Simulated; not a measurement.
The system is CsPbCl3.

```
Pb Cs Cl
1.0
     5.60500    0.00000    0.00000
     0.00000    5.60500    0.00000
     0.00000    0.00000    5.60500
Pb Cs Cl
1 1 3
Direct
  0.50000 0.50000 0.50000
  0.00000 0.00000 0.00000
  0.50000 0.00000 0.50000
  0.00000 0.50000 0.50000
  0.50000 0.50000 0.00000
```

```yaml
Program: an electronic-structure code
Task: relaxation of cell and atoms
Functional: exchange-only PBE
Potentials_or_basis: built-in PAW
Cutoff: "420 eV (not typed: the program's choice for these potentials)"
k_mesh: 5 × 5 × 5
Occupations: fermi-dirac, width 0.05 eV
Spin: no spin polarisation
```

At the start: volume 35.22 Å³/atom.

Question: Where does the relaxation end?

Answer: It ends after 6 steps and the volume is 44.51 Å³/atom (+26.4 %); space group Pm-3m (No. 221, to 0.05 Å).

The path:
```tsv
step	energy change (eV)	largest force (eV/Å)	volume (Å³)
1	0.0000	0.0000	176.09
2	-0.6174	0.0000	203.12
3	-0.7045	0.0000	216.21
4	-0.7134	0.0000	221.67
5	-0.7135	0.0000	222.55
6	-0.7168	0.0000	222.55
```

Final structure:
```
CELL_PARAMETERS angstrom
6.06003 0.00000 0.00000
0.00000 6.06003 0.00000
0.00000 0.00000 6.06003
ATOMIC_POSITIONS crystal
Pb 0.50000 0.50000 0.50000
Cs 0.00000 0.00000 0.00000
Cl 0.50000 0.00000 0.50000
Cl 0.00000 0.50000 0.50000
Cl 0.50000 0.50000 0.00000
```

Caveat: the volume moved by over 15 %; the plane-wave basis is chosen anew once the cell has moved, so the energies of steps on either side of that aren't comparable; the volume moved by +26 % from the deposited cell, more than functionals usually miss; the PAW data sets come from PBE, with cores solved anew for the run's functional, which leaves a small shift of forces and pressure.

The run behind this (5 atoms in its input) took 11 s of wall time on 2 threads of Intel Xeon Platinum 8259CL (Skylake/Cascade Lake), with a peak memory of 0.56 GiB. Launch command: `dft run input.yaml --threads 2 --pin off --max-ram 5120MiB --backend cpu --events-out ev --progress --plain --runs-dir out`. The host was shared, and the program was a development build.
